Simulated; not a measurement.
# RhPb2: computed properties

Computed with DFT r2SCAN, scalar-relativistic, plane waves, PAW.

Plane waves to 500 eV, a k mesh through Γ of 8×8×8 on the computed 6-atom cell and Gaussian smearing (0.10 eV); no spin polarisation.

The structure is relaxed at this level of theory with its symmetry kept. Whether it is the stable form of this composition wasn't checked.

```cif
data_structure
_symmetry_space_group_name_H-M 'P 1'
_symmetry_Int_Tables_number 1
_cell_length_a 5.5907
_cell_length_b 5.5907
_cell_length_c 5.5907
_cell_angle_alpha 106.046
_cell_angle_beta 106.046
_cell_angle_gamma 116.563
_cell_volume 132.95
loop_
_atom_site_label
_atom_site_type_symbol
_atom_site_fract_x
_atom_site_fract_y
_atom_site_fract_z
_atom_site_occupancy
Rh1 Rh 0.25000 0.25000 0.00000 1
Rh2 Rh 0.75000 0.75000 0.00000 1
Pb1 Pb 0.66575 0.16575 0.83150 1
Pb2 Pb 0.16575 0.33425 0.50000 1
Pb3 Pb 0.33425 0.83425 0.16850 1
Pb4 Pb 0.83425 0.66575 0.50000 1
```

| Quantity | Value |
| --- | --- |
| Space group | I4/mcm (No. 140) |
| Volume per atom | 149.5 bohr³ |
| Formation energy from the elements' standard states (uncorrected) | -0.112 eV/atom |
| Generalised Kohn–Sham band gap | none (metal) |
| Density of states at the Fermi level | 2.81 states/eV per cell |
| Löwdin character within 0.5 eV of the Fermi level | Rh 4d 43 %, Pb 6p 42 %, Pb 6s 11 % |
| Bulk modulus | 91 GPa |
| Its pressure derivative | 5.4 |
| Bader charges (e) | Rh (2 in the cell) -0.51, Pb (4 in the cell) 0.26 |

Spin-orbit coupling is left out, which matters for the bands of heavy elements.

Cost: 6 runs of about 25 core-minutes in all, on Arm Neoverse V1 (shared hosts).